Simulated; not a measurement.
## ZnCu₂SnTe₄, space group I-42m: a conversion between chain and input file, step by step

With the Python package of the program (0.2.0).

Notebook, run cell by cell (the value of a cell's last expression is shown):

**Cell 1**
```python
from dataclasses import dataclass
from pathlib import Path

import dft as az


@dataclass(frozen=True)
class Options:
    mesh: tuple[int, ...] = (5, 5, 5)
    mixing_beta: float = 0.7
    max_iterations: int = 150
    extra_bands: int = 8
    width_ev: float = 0.01
```

**Cell 2**
```python
cfg = Options()
```

**Cell 3**
```python
zncu2snte4 = (
    az.Lattice.of((-3.082661, 3.082661, 6.189406), (3.082661, -3.082661, 6.189406), (3.082661, 3.082661, -6.189406))
    .atom("Zn", (0.0, 0.0, 0.0))
    .atom("Cu", (0.75, 0.25, 0.5))
    .atom("Cu", (0.25, 0.75, 0.5))
    .atom("Sn", (0.5, 0.5, 0.0))
    .atom("Te", (0.89774, 0.376528, 0.0))
    .atom("Te", (0.376528, 0.89774, 0.0))
    .atom("Te", (0.10226, 0.10226, 0.478788))
    .atom("Te", (0.623472, 0.623472, 0.521212))
)
```

**Cell 4**
```python
calculation = (
    zncu2snte4.calculation()
    .kpoints(*cfg.mesh, center="monkhorst-pack")
    .basis(14 * az.Ha)
    .functional(az.Functional.PBE)
    .mixing("msr1", beta=cfg.mixing_beta)
    .scf(max_iterations=cfg.max_iterations, extra_bands=cfg.extra_bands, lower_state_search="standard")
    .occupations(az.OccupationsMethod.FERMI_DIRAC, width=cfg.width_ev)
    .density_of_states(projected=True, energy_step=0.02)
)
Path("written.yaml").write_text(calculation.to_yaml())
back = az.Calculation.from_yaml("written.yaml")
print(back.to_python())
print("same input:", back.to_yaml() == calculation.to_yaml())
```
Output:
```text
(
    az.Lattice.of(((-3.082661, 3.082661, 6.189406), (3.082661, -3.082661, 6.189406), (3.082661, 3.082661, -6.189406)))
    .atom("Zn", (0.0, 0.0, 0.0))
    .atom("Cu", (0.75, 0.25, 0.5))
    .atom("Cu", (0.25, 0.75, 0.5))
    .atom("Sn", (0.5, 0.5, 0.0))
    .atom("Te", (0.89774, 0.376528, 0.0))
    .atom("Te", (0.376528, 0.89774, 0.0))
    .atom("Te", (0.10226, 0.10226, 0.478788))
    .atom("Te", (0.623472, 0.623472, 0.521212))
    .calculation()
    .basis(cutoff=380.959407443832)
    .kpoints(5, 5, 5, shift=(0.0, 0.0, 0.0))
    .functional("pbe")
    .scf(max_iterations=150, extra_bands=8, lower_state_search="standard")
    .mixing(algorithm="msr1", beta=0.7)
    .occupations(method="fermi_dirac", width=0.01)
    .density_of_states(energy_step=0.02, projected=True)
)

same input: True
```

`written.yaml`, as written:
```yaml
crystal:
  lattice:
    - [-3.082661, 3.082661, 6.189406]
    - [3.082661, -3.082661, 6.189406]
    - [3.082661, 3.082661, -6.189406]
  atoms:
    - { symbol: Zn, position: [0.0, 0.0, 0.0] }
    - { symbol: Cu, position: [0.75, 0.25, 0.5] }
    - { symbol: Cu, position: [0.25, 0.75, 0.5] }
    - { symbol: Sn, position: [0.5, 0.5, 0.0] }
    - { symbol: Te, position: [0.89774, 0.376528, 0.0] }
    - { symbol: Te, position: [0.376528, 0.89774, 0.0] }
    - { symbol: Te, position: [0.10226, 0.10226, 0.478788] }
    - { symbol: Te, position: [0.623472, 0.623472, 0.521212] }
basis:
  ecutwfc: 380.959407443832
kpoints:
  mp_grid:
    grid: [5, 5, 5]
    shift: [0.0, 0.0, 0.0]
hamiltonian:
  xc: pbe
scf:
  max_iter: 150
  n_extra_bands: 8
  lower_state_search: standard
  mixing:
    algorithm: msr1
    beta: 0.7
  occupations:
    method: fermi_dirac
    width: 0.01
output:
  dos:
    de: 0.02
    projected: true
```

The input is only written out: it wasn't run, and its settings aren't tested. The structure comes from a database and needn't be a stable phase.

Timing: the run behind this (8 atoms in its input) took 0.3 s (wall time) on one thread of Intel Xeon 6975P-C (Granite Rapids). The host was shared with other jobs. The program was a development build.
